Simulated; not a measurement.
**Calculated gradients around a point defect for CdSe with fluorine replacing Se**

Defect: fluorine replacing Se, cell charge +1, 32 atoms; a supercell of CdSe (wurtzite type, P6_3mc) built from a structure deposited in the COD, with the ions relaxed around the defect (PBE).

```yaml
crystal:
  lattice:
    - [8.60000, 0.00000, 0.00000]
    - [-4.30000, 7.44782, 0.00000]
    - [0.00000, 0.00000, 14.04000]
  atoms:
    - { symbol: Cd, position: [0.16667, 0.33333, 0.01779] }
    - { symbol: Cd, position: [0.16667, 0.33333, 0.50619] }
    - { symbol: Cd, position: [0.16006, 0.83003, 0.99771] }
    - { symbol: Cd, position: [0.17405, 0.83702, 0.50163] }
    - { symbol: Cd, position: [0.66997, 0.33994, 0.99771] }
    - { symbol: Cd, position: [0.66298, 0.32595, 0.50163] }
    - { symbol: Cd, position: [0.66997, 0.83003, 0.99771] }
    - { symbol: Cd, position: [0.66298, 0.83702, 0.50163] }
    - { symbol: Cd, position: [0.33596, 0.16404, 0.24784] }
    - { symbol: Cd, position: [0.33204, 0.16796, 0.75785] }
    - { symbol: Cd, position: [0.33596, 0.67193, 0.24784] }
    - { symbol: Cd, position: [0.33204, 0.66408, 0.75785] }
    - { symbol: Cd, position: [0.82807, 0.16404, 0.24784] }
    - { symbol: Cd, position: [0.83592, 0.16796, 0.75785] }
    - { symbol: Cd, position: [0.83333, 0.66667, 0.26398] }
    - { symbol: Cd, position: [0.83333, 0.66667, 0.74020] }
    - { symbol: F, position: [0.16667, 0.33333, 0.18720] }
    - { symbol: Se, position: [0.16667, 0.33333, 0.69235] }
    - { symbol: Se, position: [0.15817, 0.82908, 0.18703] }
    - { symbol: Se, position: [0.17383, 0.83692, 0.69025] }
    - { symbol: Se, position: [0.67092, 0.34183, 0.18703] }
    - { symbol: Se, position: [0.66308, 0.32617, 0.69025] }
    - { symbol: Se, position: [0.67092, 0.82908, 0.18703] }
    - { symbol: Se, position: [0.66308, 0.83692, 0.69025] }
    - { symbol: Se, position: [0.33046, 0.16954, 0.43409] }
    - { symbol: Se, position: [0.33026, 0.16974, 0.94807] }
    - { symbol: Se, position: [0.33046, 0.66093, 0.43409] }
    - { symbol: Se, position: [0.33026, 0.66052, 0.94807] }
    - { symbol: Se, position: [0.83907, 0.16954, 0.43409] }
    - { symbol: Se, position: [0.83948, 0.16974, 0.94807] }
    - { symbol: Se, position: [0.83333, 0.66667, 0.44848] }
    - { symbol: Se, position: [0.83333, 0.66667, 0.93039] }
```

Atoms are numbered from 1 in the order listed; like atoms form one site, named after its first atom.

The defect sits at fractional position (0.1667, 0.3333, 0.1872).

Computed with an electronic-structure code: DFT, PBE, plane waves and PAW, scalar-relativistic, 420 eV cutoff, Γ-centred 3×3×2 k-points, Fermi–Dirac smearing 0.01 eV, cell charge +1.

V_zz is the principal component of the electric field gradient with the largest magnitude, and η = (V_xx − V_yy)/V_zz.

The last gradient column comes from a run on the pure host: its own cell of 4 atoms at the same lattice, PBE, 9×9×5 k-points, ions relaxed with PBE. Small differences can come from the two k-meshes.

Q: What gradients do the nuclei at and around the defect feel?

A: The run is not spin-polarised.

```
site  atoms alike  distance (Å)  V_zz (10²¹ V/m²)     η  V_zz (η) in the pure host
   F            1          0.00              1.56  0.00             Se 0.29 (0.00)
 Cd1            1          2.38              8.48  0.00               0.079 (0.00)
 Cd9            3          2.66             15.10  0.02               0.079 (0.00)
Se26            3          4.15              5.24  0.67                0.29 (0.00)
Se25            3          4.24              6.10  0.23                0.29 (0.00)
Se19            3          4.30              7.46  0.25                0.29 (0.00)
Cd16            1          8.00              3.51  0.00               0.079 (0.00)
Se20            3          8.20              2.27  0.08                0.29 (0.00)
```

The nearest sites are listed, then the nearest (where missing) and the farthest of each element: 8 of 16 sites, with |V_zz| up to 4.57 on the others.

Against the pure host, among the host's own atoms, the gradient tensor moves most on Cd9 at 2.66 Å, by 15.13 along its most changed direction (V_zz from 0.079 to 15.10, now along another axis); on Se20, the farthest listed (8.20 Å), it moves by 2.02. On Cd9, Se26 and Se19 the largest value lies along another axis than in the host, so the two V_zz can't be compared directly.

The impurity has 4 Cd at 2.38–2.66 Å.

The defect repeats with the cell of 32 atoms, so it feels its images. Se19, Cd16 and Se20 lie about as near to a second image as to the first, so V_zz and η there (zeros too) aren't those beside a lone defect. The relaxation keeps the site symmetry 3m of the start, so the impurity can move only along its axis; a start off the site could end lower. A uniform background compensates the cell's charge. Without spin–orbit coupling (the program notes it for Cd) the gradients can shift by some per cent, and by up to a factor of two as the program warns. With a gap of 0.3 eV on this mesh, small gradients can still move by 0.1 × 10²¹ V/m² or more as the k-mesh gets denser.

Of two timed runs behind this (inputs of 4 to 32 atoms), the shorter needed 80 s of wall time and the longer 3.7 min, on 1 to 4 threads of Arm Neoverse N1 or Intel Xeon Platinum 8488C (Sapphire Rapids). Launch command of the longer: `dft run input.yaml --threads 4 --pin off --max-ram 8192MiB --backend cpu --events-out ev --progress --plain --runs-dir out`. The machines were shared, so the times are rough. The program was a development build.
